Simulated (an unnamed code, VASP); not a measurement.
# MgSe: VASP beside the unnamed code

```
CELL_PARAMETERS angstrom
0.00000 2.73614 2.73614
2.73614 0.00000 2.73614
2.73614 2.73614 0.00000
ATOMIC_POSITIONS crystal
Mg 0.00000 0.00000 0.00000
Se 0.50000 0.50000 0.50000
```

Alike in both runs: functional r2SCAN; k mesh 8 × 8 × 8; occupations gaussian, width 0.02 eV; no spin polarisation.

The unnamed code relaxed the structure, and its values are those at the end. VASP's run is a single point on that final structure, the one shown.

```csv
,VASP,unnamed code
version,VASP 6.6.1,unnamed code
potentials or method,"VASP PAW PBE potentials, release 64 (Mg, Se)","scalar-relativistic, plane waves, PAW"
plane-wave cutoff (eV),520,500
valence electrons in the cell,8,26
```

```csv
,VASP,unnamed code,unnamed code less VASP
gap on the k mesh at the Fermi level (eV),2.44,2.48,+0.037
least direct gap on the mesh (eV),3.41,3.44,+0.028
pressure (GPa),-0.3,0.0,+0.29
```

With one functional, cell and mesh, what is left measures potentials, basis and numerics. The two sets of potentials don't hold the same shells in valence.

Caveats: the PAW data sets were made with another functional, which shifts forces and pressure a little (VASP). A k mesh can miss the band edges. r2SCAN opens gaps a little over a GGA but as a rule still falls short of measured ones.

Time and hardware:

- unnamed code: 10 s of wall time on 1 thread (processor not recorded), started by `dft run input.yaml --threads 1 --pin off --max-ram 2560MiB --backend cpu --events-out ev --progress --plain --runs-dir out`.

Each run was timed once on a host shared with other jobs, which can slow it. The unnamed code's time covers its whole relaxation, of 4 steps. The unnamed code was a development build. These times show the scale of the cost.
